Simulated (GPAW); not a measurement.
# BN (F-43m) in GPAW: notebook

One crystal, BN, is run at these levels: SCAN+D3(BJ), r2SCAN, LDA; tasks: Born charges, equation of state, G0W0 quasiparticle levels.

Program: GPAW 26.7.0. These are calculated values, not measurements. Logs are shortened: lines on timing, memory, paths and dates and some standing lists are left out, and cuts for length are marked. The log counts tension as positive stress, the text compression.

**What was measured.**

From a printed reference work, monograph, for a bulk crystal of BN at 300 K: band gap 6.4 eV (indirect).

The results are compared with them further down.

**1. Starting point**

The structure is cubic, space group F-43m (No. 216). Conventional cell: a = 3.626 Å, b = 3.626 Å, c = 3.626 Å, α = 90.00°, β = 90.00°, γ = 90.00°. Around N (site symmetry -43m) lie 4 B at 1.57 Å. B (site symmetry -43m) is surrounded by 4 N at 1.57 Å.

The cell is a database's computed one.

**2. Born charges, SCAN+D3(BJ)**

File run.py:

```python
import json
import numpy as np
import spglib
from ase import Atoms
from ase.calculators.mixing import SumCalculator
from ase.constraints import FixSymmetry
from ase.io import read, write
from ase.optimize import BFGS
from contextlib import redirect_stdout
from dftd3.ase import DFTD3
from io import StringIO
from phonopy import Phonopy
from phonopy.structure.atoms import PhonopyAtoms
from gpaw import GPAW, PW
from gpaw.berryphase import polarization_phase

atoms = read('BN.cif')
cell, positions, numbers = spglib.find_primitive(
    (atoms.cell[:], atoms.get_scaled_positions(), atoms.numbers), symprec=1e-4)
atoms = Atoms(numbers, cell=cell, scaled_positions=positions, pbc=True)

calc = GPAW(mode=PW(680),
            xc='MGGA_X_SCAN+MGGA_C_SCAN',
            kpts={'size': (8, 8, 8), 'gamma': True},
            occupations={'name': 'fermi-dirac', 'width': 0.01},
            nbands=11,
            convergence={'density': 1e-06, 'eigenstates': 1e-09},
            maxiter=150,
            txt='gpaw.txt')
atoms.calc = SumCalculator([calc, DFTD3(method='scan', damping='d3bj')])
atoms.set_constraint(FixSymmetry(atoms))
BFGS(atoms, trajectory='relax.traj', logfile='-').run(fmax=0.005, steps=40)
atoms.set_constraint()
energy = atoms.get_potential_energy()
forces = atoms.get_forces()
stress = atoms.get_stress()
calc.write('gs.gpw')
write('result.traj', atoms)
print('Cell:', atoms.cell.cellpar().round(4))
print(atoms.get_scaled_positions().round(5))

n = len(atoms)
unit = PhonopyAtoms(symbols=atoms.get_chemical_symbols(), cell=atoms.cell[:], scaled_positions=atoms.get_scaled_positions())
ph = Phonopy(unit, supercell_matrix=np.eye(3, dtype=int), primitive_matrix=np.eye(3), symprec=1e-4)
ph.generate_displacements(distance=0.02, is_plusminus=True)
forces, phases = [], []
for i, move in enumerate(ph.dataset['first_atoms']):
    b = atoms.copy()
    b.positions[move['number']] += move['displacement']
    c = GPAW(mode=PW(680),
             xc='MGGA_X_SCAN+MGGA_C_SCAN',
             kpts={'size': (8, 8, 8), 'gamma': True},
             occupations={'name': 'fermi-dirac', 'width': 0.01},
             nbands=11,
             convergence={'density': 1e-06, 'eigenstates': 1e-09},
             maxiter=150,
             symmetry='off',
             txt=f'disp-{i:02d}.txt')
    b.calc = SumCalculator([c, DFTD3(method='scan', damping='d3bj')])
    f = b.get_forces()
    forces.append(f - f.mean(axis=0))
    with redirect_stdout(StringIO()):
        phases.append(polarization_phase(calc=c)['phase_c'])
    print(move['number'], np.round(move['displacement'], 4), 'phases', phases[-1].round(5), flush=True)

# each pair of opposite moves, with its images under the space group
ops, cell, spos = ph.symmetry.symmetry_operations, atoms.cell[:].T, atoms.get_scaled_positions()
moves, dipoles = [[] for a in atoms], [[] for a in atoms]
for move, up, down in zip(ph.dataset['first_atoms'][::2], phases[::2], phases[1::2]):
    dphi = (up - down + np.pi) % (2 * np.pi) - np.pi
    dp = dphi @ atoms.cell[:] / (2 * np.pi)  # e A
    for w, t in zip(ops['rotations'], ops['translations']):
        x = w @ spos[move['number']] + t - spos
        b = np.linalg.norm(x - x.round(), axis=1).argmin()
        R = cell @ w @ np.linalg.inv(cell)
        moves[b].append(R @ move['displacement'] * 2)
        dipoles[b].append(R @ dp)
Z = np.array([np.linalg.lstsq(np.array(u), np.array(p), rcond=None)[0].T for u, p in zip(moves, dipoles)])  # Z[a, i, j] = dp_i / du_j
ph.forces = forces
ph.produce_force_constants()
ph.symmetrize_force_constants()
H = ph.force_constants.transpose(0, 2, 1, 3).reshape((3 * n, 3 * n))
rule = Z.sum(axis=0)
print('Sum of the charges:')
print(rule.round(4))
Z -= rule / n
for a in atoms:
    print(a.symbol)
    print(Z[a.index].round(3))
w = np.repeat(atoms.get_masses()**-0.5, 3)
omega2, modes = np.linalg.eigh(H * w * w[:, None])
nu = np.sign(omega2) * abs(omega2)**0.5 * 521.4709  # cm^-1
dipoles = np.einsum('aij,ajm->mi', Z, (modes * w[:, None]).reshape((n, 3, -1)))  # e / amu^0.5
optical = np.argsort(abs(omega2))[3:]
eps_ion = sum(np.outer(dipoles[m], dipoles[m]) / omega2[m] for m in optical) * 4 * np.pi * 14.399645 / atoms.get_volume()
for m in range(3 * n):
    print(f'{nu[m]:9.2f} cm^-1  IR {(dipoles[m]**2).sum():8.4f} e^2/amu')
print('Lattice part of the dielectric tensor:')
print(eps_ion.round(3))
json.dump({'Z': Z.tolist(), 'rule': rule.tolist(), 'nu': nu.tolist(), 'ir': (dipoles**2).sum(1).tolist(), 'eps_ion': eps_ion.tolist()},
          open('born.json', 'w'))
```

File BN.cif:

```cif
data_BN
_cell_length_a 3.62600200
_cell_length_b 3.62600200
_cell_length_c 3.62600200
_cell_angle_alpha 90.00000000
_cell_angle_beta 90.00000000
_cell_angle_gamma 90.00000000
_space_group_name_H-M_alt 'F-43m'
_space_group_name_Hall 'F -4 2 3'
_space_group_IT_number 216
loop_
_space_group_symop_operation_xyz
'x,y,z'
'y,-x,-z'
'-x,-y,z'
'-y,x,-z'
'x,-y,-z'
'y,x,z'
'-x,y,-z'
'-y,-x,z'
'z,x,y'
'-z,y,-x'
'z,-x,-y'
'-z,-y,x'
'-z,x,-y'
'z,y,x'
'-z,-x,y'
'z,-y,-x'
'y,z,x'
'-x,-z,y'
'-y,z,-x'
'x,-z,-y'
'-y,-z,x'
'x,z,y'
'y,-z,-x'
'-x,z,-y'
'x,y+1/2,z+1/2'
'y,-x+1/2,-z+1/2'
'-x,-y+1/2,z+1/2'
'-y,x+1/2,-z+1/2'
'x,-y+1/2,-z+1/2'
'y,x+1/2,z+1/2'
'-x,y+1/2,-z+1/2'
'-y,-x+1/2,z+1/2'
'z,x+1/2,y+1/2'
'-z,y+1/2,-x+1/2'
'z,-x+1/2,-y+1/2'
'-z,-y+1/2,x+1/2'
'-z,x+1/2,-y+1/2'
'z,y+1/2,x+1/2'
'-z,-x+1/2,y+1/2'
'z,-y+1/2,-x+1/2'
'y,z+1/2,x+1/2'
'-x,-z+1/2,y+1/2'
'-y,z+1/2,-x+1/2'
'x,-z+1/2,-y+1/2'
'-y,-z+1/2,x+1/2'
'x,z+1/2,y+1/2'
'y,-z+1/2,-x+1/2'
'-x,z+1/2,-y+1/2'
'x+1/2,y,z+1/2'
'y+1/2,-x,-z+1/2'
'-x+1/2,-y,z+1/2'
'-y+1/2,x,-z+1/2'
'x+1/2,-y,-z+1/2'
'y+1/2,x,z+1/2'
'-x+1/2,y,-z+1/2'
'-y+1/2,-x,z+1/2'
'z+1/2,x,y+1/2'
'-z+1/2,y,-x+1/2'
'z+1/2,-x,-y+1/2'
'-z+1/2,-y,x+1/2'
'-z+1/2,x,-y+1/2'
'z+1/2,y,x+1/2'
'-z+1/2,-x,y+1/2'
'z+1/2,-y,-x+1/2'
'y+1/2,z,x+1/2'
'-x+1/2,-z,y+1/2'
'-y+1/2,z,-x+1/2'
'x+1/2,-z,-y+1/2'
'-y+1/2,-z,x+1/2'
'x+1/2,z,y+1/2'
'y+1/2,-z,-x+1/2'
'-x+1/2,z,-y+1/2'
'x+1/2,y+1/2,z'
'y+1/2,-x+1/2,-z'
'-x+1/2,-y+1/2,z'
'-y+1/2,x+1/2,-z'
'x+1/2,-y+1/2,-z'
'y+1/2,x+1/2,z'
'-x+1/2,y+1/2,-z'
'-y+1/2,-x+1/2,z'
'z+1/2,x+1/2,y'
'-z+1/2,y+1/2,-x'
'z+1/2,-x+1/2,-y'
'-z+1/2,-y+1/2,x'
'-z+1/2,x+1/2,-y'
'z+1/2,y+1/2,x'
'-z+1/2,-x+1/2,y'
'z+1/2,-y+1/2,-x'
'y+1/2,z+1/2,x'
'-x+1/2,-z+1/2,y'
'-y+1/2,z+1/2,-x'
'x+1/2,-z+1/2,-y'
'-y+1/2,-z+1/2,x'
'x+1/2,z+1/2,y'
'y+1/2,-z+1/2,-x'
'-x+1/2,z+1/2,-y'
loop_
_atom_site_label
_atom_site_type_symbol
_atom_site_symmetry_multiplicity
_atom_site_Wyckoff_symbol
_atom_site_fract_x
_atom_site_fract_y
_atom_site_fract_z
_atom_site_occupancy
N1 N 4 d 0.2500000000 0.2500000000 0.7500000000 1
B1 B 4 a 0.0000000000 0.0000000000 0.0000000000 1
```

Potentials or basis: GPAW PAW data sets (gpaw-data 1.2.1), pw.

Started as:

```
$ OMP_NUM_THREADS=1 python run.py
```

gpaw.txt:

```text
__  _  _
 | _ |_)|_||  |
 |__||  | ||/\| - 26.7.0

Input parameters:
  mode=PW(ecut=680.0),
  convergence={'density': 1e-06, 'eigenstates': 1e-09},
  kpts=MonkhorstPack(size=(8, 8, 8), gamma=True),
  maxiter=150,
  nbands=11,
  occupations=Occupations(name='fermi-dirac', width=0.01),
  xc=XC(name='MGGA_X_SCAN+MGGA_C_SCAN')

Diagonalizing LCAO Hamiltonian
Converting LCAO to pw mode

                N

       B

Atoms  # Å, Bohr magnetons
|   | symbol |         x |        y |        z |    initial magnetic moments |
|---|--------|-----------|----------|----------|-----------------------------|
| 0 |      N |  2.719501 | 2.719501 | 2.719501 | ( 0.0000,  0.0000,  0.0000) |
| 1 |      B | -0.000000 | 0.000000 | 0.000000 | ( 0.0000,  0.0000,  0.0000) |

Unit cell  # Å
| periodic |        x |        y |        z |  lengths |    angles |
|----------|----------|----------|----------|----------|-----------|
|      yes | 0.000000 | 1.813001 | 1.813001 | 2.563971 | 60.000000 |
|      yes | 1.813001 | 0.000000 | 1.813001 | 2.563971 | 60.000000 |
|      yes | 1.813001 | 1.813001 | 0.000000 | 2.563971 | 60.000000 |

Number of symmetries: 24
Symmetry operations  # r_c * U_cc + t_c -> r_c
|    | kind |            matrix            |
|----|------|------------------------------|
|  0 |  E   |  1, 0, 0,  0, 1, 0,  0, 0, 1 |
|  1 |  σ   |  1, 0, 0,  0, 0, 1,  0, 1, 0 |
|  2 |  σ   |  1, 0,-1,  0, 1,-1,  0, 0,-1 |
|  3 |  C3  |  1, 0,-1,  0, 0,-1,  0, 1,-1 |
|  4 |  C3  |  1,-1, 0,  0,-1, 1,  0,-1, 0 |
|  5 |  σ   |  1,-1, 0,  0,-1, 0,  0,-1, 1 |
|  6 |  σ   |  0, 1, 0,  1, 0, 0,  0, 0, 1 |
|  7 |  C3  |  0, 1, 0,  0, 0, 1,  1, 0, 0 |
|  8 |  C2  |  0, 1,-1,  1, 0,-1,  0, 0,-1 |
|  9 |  S4  |  0, 1,-1,  0, 0,-1,  1, 0,-1 |
| 10 |  C3  |  0, 0, 1,  1, 0, 0,  0, 1, 0 |
| 11 |  σ   |  0, 0, 1,  0, 1, 0,  1, 0, 0 |
| 12 |  S4  |  0, 0,-1,  1, 0,-1,  0, 1,-1 |
| 13 |  C3  |  0, 0,-1,  0, 1,-1,  1, 0,-1 |
| 14 |  S4  |  0,-1, 1,  1,-1, 0,  0,-1, 0 |
| 15 |  C2  |  0,-1, 1,  0,-1, 0,  1,-1, 0 |
| 16 |  C3  |  0,-1, 0,  1,-1, 0,  0,-1, 1 |
| 17 |  S4  |  0,-1, 0,  0,-1, 1,  1,-1, 0 |
| 18 |  S4  | -1, 1, 0, -1, 0, 1, -1, 0, 0 |
| 19 |  C3  | -1, 1, 0, -1, 0, 0, -1, 0, 1 |
| 20 |  C3  | -1, 0, 1, -1, 1, 0, -1, 0, 0 |
| 21 |  S4  | -1, 0, 1, -1, 0, 0, -1, 1, 0 |
| 22 |  σ   | -1, 0, 0, -1, 1, 0, -1, 0, 1 |
| 23 |  C2  | -1, 0, 0, -1, 0, 1, -1, 1, 0 |

BZ-sampling:
  Number of BZ points: 512
  Number of IBZ points: 29

  Monkhorst-Pack size: [8, 8, 8]
  Monkhorst-Pack shift: [0.0625, 0.0625, 0.0625]

K-points  # in reciprocal-cell coordinates
|     |                                coordinates |     weight |
|-----|--------------------------------------------|------------|
|   0 | (  0.00000000,   0.00000000,   0.00000000) | 0.00195312 |
|   1 | (  0.12500000,   0.12500000,   0.00000000) | 0.01171875 |
|   2 | (  0.12500000,   0.12500000,   0.12500000) | 0.01562500 |
|   3 | (  0.25000000,   0.12500000,   0.12500000) | 0.02343750 |
|   4 | (  0.25000000,   0.25000000,   0.00000000) | 0.01171875 |
|   5 | (  0.25000000,   0.25000000,   0.12500000) | 0.04687500 |
|   6 | (  0.25000000,   0.25000000,   0.25000000) | 0.01562500 |
|   7 | (  0.37500000,   0.25000000,  -0.37500000) | 0.04687500 |
|   8 | (  0.37500000,   0.25000000,   0.12500000) | 0.04687500 |
|   9 | (  0.37500000,   0.25000000,   0.25000000) | 0.04687500 |
| ... |                                            |            |
|  28 | (  0.50000000,   0.50000000,   0.50000000) | 0.00781250 |

Plane wave coefficients: 531
Cutoff: 680.0 eV

Spin-components: 1 (collinear spins)
Bands:           11
Projectors:      10
Spin-degeneracy: 2
Datatype:        complex128

Parallelization:
  kpt:    1
  domain: 1
  band:   1

Density:
  Valence electrons: 8.0
  Components: 1
  Grid points: [16 16 16]
  Charge: 0.0  # |e|

Potential:
  Grid points: [16 16 16]

species:
  N:
    name:    Nitrogen
    Z:       7.0
    valence: 5
    core:    2
    charge:  0.0  # [|e|]
    compensation charges:
      type: gauss
      rc: 0.18  # [Å]
      lmax: 2
    cutoffs:
      filter: 1.11  # [Å]
      core: 0.96  # [Å]
    projectors
    | kind |    occ | energy [eV] | rcut [Å] |
    |------|--------|-------------|----------|
    |   2s |  2.000 |     -18.583 |    0.603 |
    |   2p |  3.000 |      -7.089 |    0.529 |
    |    s |        |       8.629 |    0.603 |
    |    p |        |      20.123 |    0.529 |
    |    d |        |       0.000 |    0.577 |

    Using partial waves for N as LCAO basis

  B:
    name:    Boron
    Z:       5.0
    valence: 3
    core:    2
    charge:  0.0  # [|e|]
    compensation charges:
      type: gauss
      rc: 0.20  # [Å]
      lmax: 2
    cutoffs:
      filter: 1.14  # [Å]
      core: 1.38  # [Å]
    projectors
    | kind |    occ | energy [eV] | rcut [Å] |
    |------|--------|-------------|----------|
    |   2s |  2.000 |      -9.443 |    0.635 |
    |   2p |  1.000 |      -3.606 |    0.635 |
    |    s |        |      17.768 |    0.635 |
    |    p |        |      23.605 |    0.635 |
    |    d |        |       0.000 |    0.635 |

    Using partial waves for B as LCAO basis

Reference energy: -2151.211071  # eV

eigensolver:
  PPCG
  Converge bands: occupied
  niter=2

density mixing:
  MSR1-Mixer
  Pratt-step length: 0.05
  Maximum mixing coefficient: 0.75
  Old densities: 10
  SVD Regularization: 0.005
  Good broyden scale: 1.0
  Trust region scale: 1.0
  Backstep threshold: 4.0
  History deletion threshold: 6.0
  Fourier metric: weight=20.0, sigma=0.015

occupation numbers:
  Fermi-Dirac:
    width: 0.0100  # eV

poisson solver:
  ecut: 5440.0  # eV

xc functional:
  name: MGGA_X_SCAN+MGGA_C_SCAN with 2 nearest neighbor stencil

convergence criteria:
- Maximum integral of absolute [dens]ity change: 1e-06 electrons / valence electron
- Maximum integral of absolute [eigenst]ate change: 1e-09 eV^2 / valence electron
- Maximum [total energy] change in last 3 cyles: 0.0005 eV / valence electron
maximum number of iterations: 150

SCF iterations
|iter     | |      energy | eigst |  dens |
|---------|-|-------------|-------|-------|
|iter:   1| |  -22.924661 | +0.09 |       |
|iter:   2| |  -19.860285 | -1.34 | -0.74 |
|iter:   3| |  -19.526893 | -1.12 | -0.78 |
|iter:   4| |  -19.515020 | -2.49 | -1.22 |
|iter:   5| |  -19.519007 | -3.02 | -1.63 |
|iter:   6| |  -19.519661 | -4.96 | -2.50 |
|iter:   7| |  -19.519750c| -5.66 | -2.99 |
|iter:   8| |  -19.519756c| -7.38 | -4.06 |
|iter:   9| |  -19.519757c| -8.33 | -4.49 |
|iter:  10| |  -19.519757c|-10.50c| -5.68 |
|iter:  11| |  -19.519757c| -9.97c| -6.17c|

Converged in 11 steps
Energy contributions relative to reference atoms: (reference = -2151.211071)

Energy contributions:
  Kinetic:          14.025860
  Coulomb:         -13.238174
  Zero:              0.025426
  External:          0.000000
  Xc:              -20.332869
  Entropy:          -0.000000
  Spinorbit:         0.000000
  ----------------------------
  Free energy:     -19.519757
  Extrapolated:    -19.519757

dipole moment: (1.717293, -3.858140, 1.717293)  # |e|*Ang

Fermi level: 10.738
Eigenvalues  # (at kpt = [0.000, 0.000, 0.000])
| band index |      eig [eV] | occ [0-2] |
|------------|---------------|-----------|
|          0 |       -11.473 |     2.000 |
|          1 |         9.738 |     2.000 |
|          2 |         9.739 |     2.000 |
|          3 |         9.739 |     2.000 |
|          4 |        19.191 |     0.000 |
|          5 |        19.191 |     0.000 |
|          6 |        19.191 |     0.000 |
|          7 |        20.611 |     0.000 |
|          8 |        35.708 |     0.000 |
|          9 |        38.448 |     0.000 |
|         10 |        39.338 |     0.000 |

Gap: 4.952 eV
Transition (v -> c):
  (s=0, k=0, n=3, [0.00, 0.00, 0.00]) -> (s=0, k=24, n=4, [0.50, 0.50, 0.00])
Direct/indirect transitions are different
Direct gap: 9.452 eV
Transition at: (s=0, k=0, n=3, [0.00, 0.00, 0.00])

Forces  # eV/Ang
|       x |        y |       z |
|---------|----------|---------|
| 0.00000 | -0.00000 | 0.00000 |  # N    0
| 0.00000 |  0.00000 | 0.00000 |  # B    1

Stress tensor  # eV/Ang^3
|         x |         y |         z |
|-----------|-----------|-----------|
|  0.072086 | -0.000000 | -0.000000 |
| -0.000000 |  0.072086 |  0.000000 |
| -0.000000 |  0.000000 |  0.072086 |

# Writing to gs.gpw (mode='')
```

Wall time 8.8 min (1 thread of Intel Xeon Platinum 8375C at 2.90GHz (Ice Lake), shared host); peak memory 0.71 GiB.

Results:

```yaml
Free_energy: -19.6765 eV
Pressure_after_relaxing: -13.7 GPa
Band_gap_on_the_k_mesh: 4.95 eV, indirect (least direct gap 9.45 eV)
Born_charges_mean_of_the_diagonal: N -1.96; B +1.96 e
Highest_phonon_frequency_at_Γ_LO-TO_splitting_left_out: 1037 cm⁻¹
Dispersion_energy_per_atom: -0.078 eV
```

Final structure:
```cif
data_structure
_symmetry_space_group_name_H-M 'P 1'
_symmetry_Int_Tables_number 1
_cell_length_a 2.5640
_cell_length_b 2.5640
_cell_length_c 2.5640
_cell_angle_alpha 60.000
_cell_angle_beta 60.000
_cell_angle_gamma 60.000
_cell_volume 11.92
loop_
_atom_site_label
_atom_site_type_symbol
_atom_site_fract_x
_atom_site_fract_y
_atom_site_fract_z
_atom_site_occupancy
N1 N 0.75000 0.75000 0.75000 1
B1 B 0.00000 0.00000 0.00000 1
```

Levels at points of the mesh, in eV from the valence-band top:
| k point | band 2 | band 3 | band 4 | band 5 | band 6 | band 7 |
| --- | --- | --- | --- | --- | --- | --- |
| (0.00, 0.00, 0.00) | 0.00 | 0.00 | 0.00 | 9.45 | 9.45 | 9.45 |
| (0.50, 0.50, 0.00) | -9.25 | -5.05 | -5.05 | 4.95 | 9.78 | 19.07 |
| (0.50, 0.50, 0.50) | -10.99 | -1.99 | -1.99 | 10.64 | 11.40 | 11.40 |

Phonon frequencies in cm⁻¹ (negative: imaginary):
```
              q point           frequencies
(0.000, 0.000, 0.000)  0 0 0 1037 1037 1037
```

Born effective charge tensors (e):
atom 1, N
```
-1.96  0.00  0.00
 0.00 -1.96  0.00
 0.00  0.00 -1.96
```
atom 2, B
```
1.96 0.00 0.00
0.00 1.96 0.00
0.00 0.00 1.96
```

Caveat: the cell is more than 3 GPa from zero pressure, which shifts response properties; the k mesh is coarse; the cutoff is short for stress and forces, so pressures can be off by a GPa or more; the LO-TO splitting is left out; the PAW data sets were made with another functional, which shifts forces and pressure a little.

**3. Equation of state, r2SCAN**

File run.py:

```python
from ase import Atoms
from ase.eos import EquationOfState
from ase.io import Trajectory
from ase.units import GPa
from gpaw import GPAW, PW

atoms = Atoms(['N', 'B'],
              cell=[[0.0, 1.813001, 1.813001],
                    [1.813001, 0.0, 1.813001],
                    [1.813001, 1.813001, 0.0]],
              scaled_positions=[[0.25, 0.25, 0.25],
                                [0.0, 0.0, 0.0]],
              pbc=True)

traj = Trajectory('eos.traj', 'w')
volumes, energies = [], []
for x in [0.94, 0.96, 0.98, 1.0, 1.02, 1.04, 1.06]:
    a = atoms.copy()
    a.set_cell(atoms.cell * x**(1 / 3), scale_atoms=True)
    calc = GPAW(mode=PW(800),
                xc='MGGA_X_R2SCAN+MGGA_C_R2SCAN',
                kpts={'size': (13, 13, 13), 'gamma': True},
                occupations={'name': 'fermi-dirac', 'width': 0.05},
                nbands=11,
                convergence={'density': 1e-05, 'energy': 1e-05},
                maxiter=150,
                txt=f'eos-{x:.2f}.txt')
    a.calc = calc
    energies.append(a.get_potential_energy(force_consistent=True))
    volumes.append(a.get_volume())
    p = -a.get_stress()[:3].mean() / GPa
    calc.write(f'eos-{x:.2f}.gpw')
    traj.write(a)
    print(f'{x:.2f} {volumes[-1]:10.4f} A^3 {energies[-1]:14.6f} eV {p:9.3f} GPa', flush=True)

v0, e0, B = EquationOfState(volumes, energies, eos='birchmurnaghan').fit()
print(f'V0 = {v0:.4f} A^3, E0 = {e0:.6f} eV, B0 = {B / GPa:.2f} GPa')
```

Potentials or basis: GPAW PAW data sets (gpaw-data 1.2.1), pw.

Started as:

```
$ OMP_NUM_THREADS=1 python run.py
```

Run time: 11 min. Hardware: 1 thread of Intel Xeon at 2.50GHz (Skylake/Cascade Lake), shared host; peak memory 0.36 GiB.

The run converged. Its results:

```yaml
Equilibrium_volume: "5.88 Å³/atom (rough: see the caveat)"
Bulk_modulus: 390 GPa (rough)
```

Energy against volume, from the lowest point:
| volume (Å³/atom) | energy (meV/atom) |
| --- | --- |
| 5.602 | 17.12 |
| 5.721 | 5.25 |
| 5.840 | 0.00 |
| 5.959 | 0.95 |
| 6.078 | 7.36 |
| 6.198 | 18.77 |
| 6.317 | 34.82 |

Caveat: the PAW data sets were made with another functional, which shifts forces and pressure a little.

(Part 1 of 2 ends here.)
